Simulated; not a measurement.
The system is NaFeO2.

```
Fe Na O
1.0
     1.50900    0.87122    5.33705
    -1.50900    0.87122    5.33705
     0.00000   -1.74245    5.33705
Fe Na O
1 1 2
Direct
  0.50000 0.50000 0.50000
  0.00000 0.00000 0.00000
  0.23486 0.23486 0.23486
  0.76514 0.76514 0.76514
```

The cell is a database's computed one.

Base run:

```yaml
Program: an electronic-structure code
Functional: RPBE
Potentials_or_basis: built-in PAW
Cutoff: "420 eV (not typed: the program's choice for these potentials)"
k_mesh: 7 × 7 × 7
Occupations: fermi-dirac, width 0.05 eV
Spin: collinear spin, ferromagnetic start
Starting_moments: "[3.0, 0.0, 0.0, 0.0] μB"
```

Its results: band gap on the k mesh none (metal or under the smearing width); pressure 10.3 GPa; net moment 4.91 μB per cell; site moments Fe +3.80; Na +0.01; O +0.36 μB; largest force 0.295 eV/Å.

**Question.** The run is repeated on the same cell with these changes: functional from RPBE to PBE. What comes out?

**Answer.** Band gap on the k mesh none (metal or under the smearing width); pressure 5.0 GPa; net moment 4.81 μB per cell; site moments Fe +3.74; Na +0.01; O +0.35 μB; largest force 0.152 eV/Å.

PBE binds more tightly than RPBE, so the same cell stands under less pressure.

Caveats: a cell with one magnetic atom can't hold antiferromagnetic order, which such compounds often take; semilocal functionals often make such compounds metallic where correlation or magnetic order opens a gap, which also shifts bond lengths; the PAW data sets come from PBE, with cores solved anew for the run's functional, which leaves a small shift of forces and pressure (some runs).

Wall time of the runs with 4 atoms in the input: RPBE band structure, 6.8 s; PBE band structure, 7.2 s. They ran on 2 threads of Arm Neoverse V2. Launch command: `dft run input.yaml --threads 2 --pin off --max-ram 5632MiB --backend cpu --events-out ev --progress --plain --runs-dir out`. The times give a sense of scale, and aren't a controlled comparison. The hosts were shared, and the program was a development build.
